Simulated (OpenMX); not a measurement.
# SnSeS (P1) in OpenMX: notebook, part 2 of 2

OpenMX 3.8.5. Earlier steps stand in the parts before.

### Step 4. Single point, PBE (atoms moved at random, drawn with an rms of 0.05 Å)

Contents of SnSeS.dat:

```
System.CurrrentDirectory             ./
System.Name                          SnSeS
DATA.PATH                            ./DFT_DATA13
level.of.stdout                      1
level.of.fileout                     0
Species.Number                       3
<Definition.of.Atomic.Species
  Sn  Sn7.0-s3p2d2           Sn_PBE13
  Se  Se7.0-s3p2d2           Se_PBE13
  S   S7.0-s2p2d1f1          S_PBE13
Definition.of.Atomic.Species>

Atoms.Number                         3
Atoms.SpeciesAndCoordinates.Unit     FRAC
<Atoms.SpeciesAndCoordinates
    1  Sn    0.3249220000    0.6488380000    0.0049950000   7.000  7.000
    2  Se    0.0025770000    0.0064150000    0.7580380000   3.000  3.000
    3  S     0.6596950000    0.3278400000    0.2348170000   3.000  3.000
Atoms.SpeciesAndCoordinates>

Atoms.UnitVectors.Unit               Ang
<Atoms.UnitVectors
     3.7602027100    0.0000000000    0.0000000000
    -1.8801013550    3.2564310702    0.0000000000
     0.0000000000    0.0000000000    6.3640250100
Atoms.UnitVectors>

scf.XcType                           GGA-PBE
scf.SpinPolarization                 off
scf.ElectronicTemperature            580.226
scf.energycutoff                     500.0
scf.maxIter                          100
scf.EigenvalueSolver                 band
scf.Kgrid                            5 5 3
scf.Mixing.Type                      rmm-diisk
scf.Init.Mixing.Weight               0.05
scf.Min.Mixing.Weight                0.001
scf.Max.Mixing.Weight                0.3
scf.Mixing.History                   25
scf.Mixing.StartPulay                8
scf.criterion                        1.0e-8
scf.stress.tensor                    on
MD.Type                              nomd
```

Potentials or basis: OpenMX 2013 PBE set, Sn7.0-s3p2d2, Se7.0-s3p2d2, S7.0-s2p2d1f1, grid cutoff 500 Ry.

Launch:

```console
openmx SnSeS.dat -nt 1 > SnSeS.std
```

SnSeS.out:

```text
Required cutoff energy (Ryd) for 3D-grids = 500.0000
      Used cutoff energy (Ryd) for 3D-grids = 527.7683, 527.7683, 481.5007
  Num. of grids of a-, b-, and c-axes = 45, 45, 84

  Num.Grid1.    45
  Num.Grid2.    45
  Num.Grid3.    84

  Cell_Volume =    525.873798651592 (Bohr^3)
  GridVol     =      0.003091556723 (Bohr^3)
  Cell vectors (bohr) of the grid cell (gtv)
    gtv_a =  0.157905617409,  0.000000000000,  0.000000000000
    gtv_b = -0.078952808705,  0.136750276075,  0.000000000000
    gtv_c =  0.000000000000,  0.000000000000,  0.143169803016
    |gtv_a| =  0.157905617409
    |gtv_b| =  0.157905617408
    |gtv_c| =  0.143169803016

***********************************************************

***********************************************************
                  SCF history at MD= 1
***********************************************************

   SCF=   1  NormRD=  1.000000000000  Uele= -15.649712559546
   SCF=   2  NormRD=  1.271643641746  Uele= -15.729054375934
   SCF=   3  NormRD=  1.231228013709  Uele= -15.743710071959
   SCF=   4  NormRD=  0.638830883641  Uele= -15.968969501280
   SCF=   5  NormRD=  0.379027305909  Uele= -16.072680782512
   SCF=   6  NormRD=  0.248556304906  Uele= -16.121347685829
   SCF=   7  NormRD=  0.171676562183  Uele= -16.145138748393
[... 172 lines left out ...]
  pz          1    0.000698697  0.000698697   0.001397394   0.000000000
[... 56 lines left out ...]
  py          0    0.697176093  0.697176093   1.394352185   0.000000000
  pz          0    0.762810681  0.762810681   1.525621361   0.000000000
   sum over m      2.153493796  2.153493796   4.306987591   0.000000000
  px          1    0.005692348  0.005692348   0.011384696   0.000000000
  py          1    0.005502166  0.005502166   0.011004331   0.000000000
  pz          1    0.010676953  0.010676953   0.021353907   0.000000000
   sum over m      0.021871467  0.021871467   0.043742934   0.000000000
   sum over m+mul  2.175365263  2.175365263   4.350730525   0.000000000
  d3z^2-r^2   0    0.006488039  0.006488039   0.012976078   0.000000000
  dx^2-y^2    0    0.008286992  0.008286992   0.016573983   0.000000000
  dxy         0    0.008373659  0.008373659   0.016747317   0.000000000
  dxz         0    0.014456947  0.014456947   0.028913894   0.000000000
  dyz         0    0.013823161  0.013823161   0.027646323   0.000000000
   sum over m      0.051428798  0.051428798   0.102857596   0.000000000
   sum over m+mul  0.051428798  0.051428798   0.102857596   0.000000000
  f5z^2-3r^2  0    0.002329583  0.002329583   0.004659166   0.000000000
  f5xz^2-xr^2 0   -0.001711885 -0.001711885  -0.003423769   0.000000000
  f5yz^2-yr^2 0   -0.000533035 -0.000533035  -0.001066071   0.000000000
  fzx^2-zy^2  0    0.001492335  0.001492335   0.002984671   0.000000000
  fxyz        0    0.001942114  0.001942114   0.003884228   0.000000000
  fx^3-3*xy^2 0   -0.007407423 -0.007407423  -0.014814846   0.000000000
  f3yx^2-y^3  0    0.000080238  0.000080238   0.000160475   0.000000000
   sum over m     -0.003808073 -0.003808073  -0.007616147   0.000000000
   sum over m+mul -0.003808073 -0.003808073  -0.007616147   0.000000000

***********************************************************
       xyz-coordinates (Ang) and forces (Hartree/Bohr)
***********************************************************

<coordinates.forces
  3
    1    Sn     0.00189   2.11290   0.03179  -0.001406946945  0.008880303565  0.006068225431
    2    Se    -0.00237   0.02089   4.82417   0.000009626931 -0.006972210207 -0.014868617435
    3     S     1.86421   1.06759   1.49438   0.001436772337 -0.001822401765  0.008650248939
coordinates.forces>

***********************************************************
       Fractional coordinates of the final structure
***********************************************************

     1     Sn     0.32492200000000   0.64883800000000   0.00499500000000
     2     Se     0.00257700000000   0.00641500000000   0.75803800000000
     3      S     0.65969500000000   0.32784000000000   0.23481700000000
```

Results:

```
Free energy            : -2492.8843 eV
Pressure               : 3.9 GPa
Largest force          : 0.844 eV/Å
Band gap on the k mesh : 1.03 eV, indirect (least direct gap 1.41 eV)
Mulliken charges       : Sn +0.75; Se -0.39; S -0.36 e
```

Forces on the atoms (eV/Å):
```
Sn  -0.072  0.457  0.312
Se   0.000 -0.359 -0.765
S    0.074 -0.094  0.445
```

Caveat: Mulliken charges move with the basis; spin-orbit coupling is left out, which moves the levels of the heavy elements; an odd mesh through Γ misses points on the zone boundary, where band edges often lie; the basis of atomic orbitals isn't converged, which shifts pressures, moduli and gaps.

### Step 5. Single point, PBE (atoms moved at random, drawn with an rms of 0.05 Å)

Edit SnSeS.dat of step 4 so:

```diff
@@ -33,3 +33,3 @@
 scf.EigenvalueSolver                 band
-scf.Kgrid                            5 5 3
+scf.Kgrid                            11 11 7
 scf.Mixing.Type                      rmm-diisk
```

Launch:

```console
openmx SnSeS.dat -nt 1 > SnSeS.std
```

It converged, with:

```yaml
Free_energy: -2492.9121 eV
Pressure: 3.7 GPa
Largest_force: 0.873 eV/Å
Band_gap_on_the_k_mesh: 0.95 eV, indirect (least direct gap 1.42 eV)
Mulliken_charges: Sn +0.75; Se -0.39; S -0.36 e
```

Forces on the atoms (eV/Å):
```
Sn  -0.073  0.458  0.322
Se   0.000 -0.361 -0.795
S    0.075 -0.093  0.465
```

Caveat: Mulliken charges move with the basis; spin-orbit coupling is left out, which moves the levels of the heavy elements; an odd mesh through Γ misses points on the zone boundary, where band edges often lie; the basis of atomic orbitals isn't converged, which shifts pressures, moduli and gaps.

### Step 6. Summary

```csv
k mesh,mesh quality,gap on the mesh (eV),pressure (GPa),largest force (eV/Å)
9 × 9 × 5,not flagged,0.95,3.7,0.87
3 × 3 × 3,coarse,1.27,5.0,0.73
5 × 5 × 3,not flagged,1.03,3.9,0.84
11 × 11 × 7,not flagged,0.95,3.7,0.87
```

Alike in all rows: task single point; level PBE; potentials or basis OpenMX 2013 PBE set, Sn7.0-s3p2d2, Se7.0-s3p2d2, S7.0-s2p2d1f1, grid cutoff 500 Ry; no spin polarisation; cell atoms moved at random, drawn with an rms of 0.05 Å; smearing fermi-dirac 0.05 eV.

Caveats: some runs use coarse meshes; spin-orbit coupling is left out, which moves the levels of the heavy elements; an odd mesh through Γ misses points on the zone boundary, where band edges often lie; the basis of atomic orbitals isn't converged, which shifts pressures, moduli and gaps.

Absolute energies hang on the potentials; compare differences alone.
